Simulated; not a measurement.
# CaMn2P2 (P-3m1): band structure with revPBE

Aim: the band structure of CaMn2P2 with revPBE.

All numbers are computed with an electronic-structure code; they aren't measurements. Logs are shortened: lines on timing, memory, paths and dates and some standing lists are left out, and cuts for length are marked.

**Measured values to compare with.**

“First-order transitions at the Neel temperatures of trigonal SrMn2P2 and CaMn2P2 single crystals containing corrugated-honeycomb Mn sublattices”, 2021, arxiv:2105.02394 reports, for a bulk crystal of CaMn2P2: band gap 0.088 ± 0.001 eV (from transport).

The results are compared with them further down.

### 1 Starting point

It takes space group P-3m1 (No. 164, trigonal). Conventional cell: a = 3.795 Å, b = 3.795 Å, c = 6.782 Å, α = 90.00°, β = 90.00°, γ = 120.00°. Mn (site symmetry 3m) has 4 P at 2.27 to 2.30 Å as nearest neighbours. Ca (site symmetry -3m) has 6 P at 2.91 Å as nearest neighbours. Around P (site symmetry 3m) lie 4 Mn at 2.27 to 2.30 Å.

The cell is a database's computed one.

### 2 Band structure, revPBE, collinear spin, ferromagnetic start

input.yaml

```yaml
crystal:
  lattice:
    - [3.7945547274, 0.0, 0.0]
    - [-1.8972773637, 3.28618079, 0.0]
    - [0.0, 0.0, 6.781744]
  atoms:
    - { symbol: Mn, position: [0.6666666667, 0.3333333333, 0.38335], spin: 4.0 }
    - { symbol: Mn, position: [0.3333333333, 0.6666666667, 0.61665], spin: 4.0 }
    - { symbol: Ca, position: [0.0, 0.0, 0.0] }
    - { symbol: P, position: [0.3333333333, 0.6666666667, 0.281995] }
    - { symbol: P, position: [0.6666666667, 0.3333333333, 0.718005] }
hamiltonian:
  xc: revpbe
  pseudopotentials: { kind: paw }
magnetization:
  spin_polarized: true
kpoints:
  mp_grid: { grid: [8, 8, 4] }
  band_path:
    path:
      - [[0.0, 0.0, 0.0], [0.5, 0.0, 0.0], [0.3333333333, 0.3333333333, 0.0], [0.0, 0.0, 0.0], [0.0, 0.0, 0.5], [0.5, 0.0, 0.5], [0.3333333333, 0.3333333333, 0.5], [0.0, 0.0, 0.5]]
      - [[0.5, 0.0, 0.5], [0.5, 0.0, 0.0]]
      - [[0.3333333333, 0.3333333333, 0.0], [0.3333333333, 0.3333333333, 0.5]]
    npoints: 14
scf:
  occupations: { method: fermi_dirac, width: 0.05 }
  n_extra_bands: 12
output:
  forces: true
  stress: true
  eigenvalues: true
  fatbands: true
```

Potentials or basis: built-in PAW.

On the command line:

```console
dft run input.yaml --threads 2 --pin off --max-ram 5632MiB --backend cpu --events-out ev --progress --plain --runs-dir out
```

Standard output:

```text
Warning: RAYON_NUM_THREADS=2 ignored (pool sized by the plan → 2); use --threads N
scf.n_extra_bands = 12 over 25 filled bands (N_el = 50.0): the run solves 37 bands
Engine: dft, x86_64-unknown-linux-gnu
Pseudopotentials: kind: paw
Pseudopotential: Mn, paw, valence charge 15, recommended cutoff 420 eV (normal), Mn.paw
Pseudopotential: Ca, paw, valence charge 10, recommended cutoff 420 eV (normal), Ca.paw
Pseudopotential: P, paw, valence charge 5, recommended cutoff 420 eV (normal), P.paw
Functional definition: revPBE
  parameter kappa = 1.245
  parameter beta = 0.06672455060314922
  exchange = pbe_x(kappa = kappa, mu = beta*pi^2/3)
  correlation = pbe_c(beta = beta)
Crystal: 5 atoms, lattice volume = 84.566 Å³
Basis set: ecut = 420 eV, 1643 PW (Γ), exchange–correlation on 54×54×96 points (8 copies of the dense FFT grid, shifted against one another)
Bands: 37, of which v1, the nominal top of the filled ones, is band 25 counted from 1 (24 counted from 0)
Symmetry: 12 space group operations
Space group: P-3m1 (ITA 164), of the structure as read, at distance tolerance 4.4e-5 Å
Magnetic group: BNS 164.85 (UNI 1315), of the structure as read, at distance tolerance 4.4e-5 Å
k-points: 35 of 256
Non-local potential: Mn, projectors of the file, l = 0: 3, l = 1: 2, l = 2: 3, l = 3: 1
Non-local potential: Ca, projectors of the file, l = 0: 3, l = 1: 2, l = 2: 2
Non-local potential: P, projectors of the file, l = 0: 2, l = 1: 2, l = 2: 2
PAW form: soft (Blöchl's): semilocal exchange-correlation on the pseudo side does not see the compensation charge
PAW frozen core: Mn, regenerated for the run's functional, and the local potential with it (the file was generated under x = pbe(κ = 0.804, μ = 0.2195149727645171), c = pbe(β = 0.06672455060314922))
PAW frozen core: Ca, regenerated for the run's functional, and the local potential with it (the file was generated under x = pbe(κ = 0.804, μ = 0.2195149727645171), c = pbe(β = 0.06672455060314922))
PAW frozen core: P, regenerated for the run's functional, and the local potential with it (the file was generated under x = pbe(κ = 0.804, μ = 0.2195149727645171), c = pbe(β = 0.06672455060314922))
PAW one-centre angular grid: Mn, 590 points (default); XC on 64 Gauss nodes
PAW one-centre angular grid: Ca, 110 points (default); XC on 64 Gauss nodes
PAW one-centre angular grid: P, 110 points (default); XC on 64 Gauss nodes
Initial density: superposition of atomic densities (chi_scale 0.1, normalization cell, long waves kept (reshape's long-wave potential 0.13 eV rms))
Starting moments: Σ|m| = 8 μB on 2 of 5 sites
Initial wavefunctions: pseudopotential atomic-orbital guess
Functional: x = revpbe(κ = 1.245, μ = 0.2195149727645171), c = pbe(β = 0.06672455060314922)
[... 16 lines left out ...]
SCF iter  13: F=—  HF=-11143.700636 eV  |F-HF|=—  |Δ(HF+E_count)|=   8.46e-8  Δρ=2.58e-6 (↑2.58e-6 ↓1.17e-6)  dr2=1.77e-8  dr2_m=5.99e-10  M=4.029 μB ∫|m|=4.565 μB  β_m=0.98  ethr=1.68e-9  ⟨swp⟩=2.0  Hψ=2906  notcnv=0  defer=250
SCF iter  14: F=-11143.700636 eV  HF=-11143.700636 eV  |F-HF|=1.35e-10  |Δ(HF+E_count)|=  1.27e-10  Δρ=3.51e-7 (↑3.51e-7 ↓2.91e-7)  dr2=4.38e-10  dr2_m=5.62e-12  M=4.029 μB ∫|m|=4.565 μB  ethr=3.53e-11  ⟨swp⟩=9.5  Hψ=12437  notcnv=0
SCF 1 converged in 14 iterations: F = -11143.700636 eV  dr2 = 4.38e-10
NSCF: frozen V_eff on 129 k-points
SCF converged after 14 iterations
Magnetization: 4.0291 μB (27.0146 up, 22.9854 down)
Absolute magnetization: 4.5671 μB (∫|ρ↑−ρ↓|, with the PAW one-centre terms)
Spin contamination: 0.1415 ħ² per cell (⟨S²⟩ above its minimum at these occupations)
Per-site moments (μB) at R_I (Å): [(1.9320970447432266, 0.9361871220569997), (1.932097044743227, 0.936187122057), (0.001017259526480568, 1.1995802667296849), (-0.08202032609698014, 0.936187122057), (-0.0820203260969801, 0.9361871220569997)]
Free energy (F): -11143.700636 eV
Harris-Foulkes:  -11143.700636 eV  (|F-HF|=1.35e-10)
Internal energy: -11143.672939 eV  (E = F + TS)
E sigma→0 (E₀):  -11143.686787 eV
Entropy (-TS):   -0.027697 eV (-5.539 meV/atom)
Fermi energy:    11.160244 eV
--- Per-component energies (eV) ---
  E_band       = -643.930637
  E_kinetic    = 1038.692008
  E_local      = -6182.570050  (includes V_loc(G=0)·N_el)
  E_nonlocal   = 610.879140
  E_hartree    = 2577.554806
  E_xc         = -492.435185
  E_vxc        = -589.331668  (∫ρ·V_xc dr)
  E_paw        = -4611.602329  (= ΣΔE_a)
  E_vpaw       = -676.710876  (= ΣTr[D̂ρ^β])
  E_aug_tail   = -0.000021  (compensation charges beyond the density's cutoff)
  E_ewald      = -4084.035975
  E_core_change = -0.155334  (= ΣΔE_core)
  E_smearing   = -0.027697  (= −TS)
  E_closure    = 0.000000  (closes the sum)
  Σ components = -11143.700636   (vs F -11143.700636, Δ=0.00e0)
--- Forces (eV/Å), atoms counted from 1 ---
  atom   1  Mn     0.00000000     0.00000000     0.00852113
  atom   2  Mn     0.00000000    -0.00000000    -0.00852113
  atom   3  Ca     0.00000000     0.00000000     0.00000000
  atom   4  P     -0.00000000     0.00000000    -0.09740580
  atom   5  P      0.00000000     0.00000000     0.09740580
  max |Σ_I F_I| component: 4.63e-18 eV/Å
--- Stress (GPa, compression-positive) ---
        2.136967      -0.000000      -0.000000
       -0.000000       2.136967       0.000000
        0.000000       0.000000       2.000708
  P = ⅓ Tr σ = 2.0915 GPa (20.915 kbar)
--- Band table (eV; the first three rows and the last of 70) ---
  k-point 0 ↑: bands = ["-69.0659", "-69.0394", "-37.8685", "-37.8685", "-37.8005", "-37.8005", "-37.6721", "-37.6030", "-29.4024", "-10.4512", "-10.3545", "-10.3545", "-0.9042", "0.4433", "5.9242", "7.0951", "7.0951", "7.1720", "7.4183", "7.4183", "9.1913", "9.1913", "9.8584", "10.3582", "10.3582", "12.5444", "12.5444", "13.2041", "13.5302", "13.8934", "13.8934", "14.8140", "14.8140", "15.0192", "15.5989", "15.5989", "15.8741"]
  k-point 1 ↑: bands = ["-69.0659", "-69.0394", "-37.8685", "-37.8685", "-37.8005", "-37.8005", "-37.6721", "-37.6030", "-29.4024", "-10.4519", "-10.3545", "-10.3545", "-0.7906", "0.2720", "6.0246", "7.0569", "7.0569", "7.2557", "7.4562", "7.4562", "9.2356", "9.2356", "9.8544", "10.3167", "10.3167", "12.1636", "12.5971", "12.5971", "13.5579", "13.5579", "14.4876", "14.9488", "14.9488", "15.5181", "15.6999", "15.9983", "15.9983"]
  k-point 2 ↑: bands = ["-69.0659", "-69.0394", "-37.8685", "-37.8685", "-37.8005", "-37.8005", "-37.6721", "-37.6030", "-29.4024", "-10.4526", "-10.3546", "-10.3546", "-0.6289", "0.0550", "6.1176", "7.0250", "7.0250", "7.3550", "7.4880", "7.4880", "9.2822", "9.2822", "9.8552", "10.2740", "10.2740", "11.6532", "12.6763", "12.6763", "13.2823", "13.2823", "14.8703", "14.9842", "14.9842", "15.3567", "16.4950", "16.6625", "16.6625"]
  k-point 34 ↓: bands = ["-66.8285", "-66.8245", "-35.6746", "-35.6686", "-35.5999", "-35.5317", "-35.5209", "-35.4987", "-29.3843", "-10.4974", "-10.4466", "-10.4121", "0.6788", "0.8641", "6.3833", "6.4750", "7.3689", "7.3869", "8.3723", "8.3754", "9.9204", "10.4457", "10.7234", "10.8854", "11.5683", "12.1117", "12.2155", "12.7921", "13.0783", "13.7357", "14.8304", "15.3240", "16.2148", "16.7263", "17.4584", "17.7777", "17.8763"]
```

bands.tsv:

```text
[... 151 lines left out ...]
```

Wall time 47 s (2 threads of Intel Xeon at 2.50GHz (Skylake/Cascade Lake), shared host); peak memory 0.63 GiB.

What came out:

```
Free energy            : -11143.7006 eV
Pressure               : 2.1 GPa
Largest force          : 0.097 eV/Å
Band gap on the k mesh : none (metal or under the smearing width)
Net moment             : 4.03 μB per cell
Absolute moment        : 4.57 μB per cell
Site moments           : Mn +1.93; Ca +0.00; P -0.08 μB
```

Forces in eV/Å, atoms in the order of the input:
```
Mn   0.000  0.000  0.009
Mn   0.000  0.000 -0.009
Ca   0.000  0.000  0.000
P    0.000  0.000 -0.097
P    0.000  0.000  0.097
```

Levels at the corners of the path, in eV from the Fermi level:
Spin up:
```
point  band 25  band 26  band 27  band 28  band 29  band 30
    Γ    -0.80     1.38     1.38     2.04     2.37     2.73
    M    -0.97    -0.90    -0.80    -0.65     0.12     1.49
    K    -1.51    -0.89    -0.89    -0.18    -0.18     1.40
    Γ    -0.80     1.38     1.38     2.04     2.37     2.73
    A    -0.89     0.49     1.52     1.52     2.12     2.12
    L    -0.96    -0.94    -0.91    -0.46     0.95     1.88
    H    -1.57    -0.97    -0.97     0.26     0.26     1.10
    A    -0.89     0.49     1.52     1.52     2.12     2.12
    L    -0.96    -0.94    -0.91    -0.46     0.95     1.88
    M    -0.97    -0.90    -0.80    -0.65     0.12     1.49
    K    -1.51    -0.89    -0.89    -0.18    -0.18     1.40
    H    -1.57    -0.97    -0.97     0.26     0.26     1.10
```
Spin down:
```csv
point,band 21,band 22,band 23,band 24,band 25,band 26
Γ,-0.69,-0.69,0.68,0.87,0.87,2.25
M,-1.12,-0.92,-0.29,0.34,0.41,0.78
K,-1.38,-0.74,-0.08,-0.08,0.47,0.80
Γ,-0.69,-0.69,0.68,0.87,0.87,2.25
A,-0.52,-0.52,0.68,0.68,0.80,1.32
L,-0.98,-0.89,-0.33,-0.09,0.68,0.78
H,-1.27,-0.72,-0.35,-0.35,0.37,1.01
A,-0.52,-0.52,0.68,0.68,0.80,1.32
L,-0.98,-0.89,-0.33,-0.09,0.68,0.78
M,-1.12,-0.92,-0.29,0.34,0.41,0.78
K,-1.38,-0.74,-0.08,-0.08,0.47,0.80
H,-1.27,-0.72,-0.35,-0.35,0.37,1.01
```

Caveat: only a ferromagnetic start was run, and an antiferromagnetic order may lie lower in energy; the PAW data sets come from PBE, with cores solved anew for the run's functional, which leaves a small shift of forces and pressure.

### 3 How close it comes

Step 2. Against the measured gap of CaMn2P2, 0.088 eV (from transport; “First-order transitions at the Neel temperatures of trigonal SrMn2P2 and CaMn2P2 single crystals containing corrugated-honeycomb Mn sublattices”, 2021, arxiv:2105.02394), the calculated 0.00 eV is off by -0.09 eV. The value is that of revPBE on a finite k mesh, which can miss the band edges, without temperature or zero-point motion. Semilocal functionals fall short of measured gaps as a rule. The run's magnetic order (collinear spin, ferromagnetic start) needn't be the measured crystal's. The cell is a database's relaxed one, not the measured one, which moves gaps too.
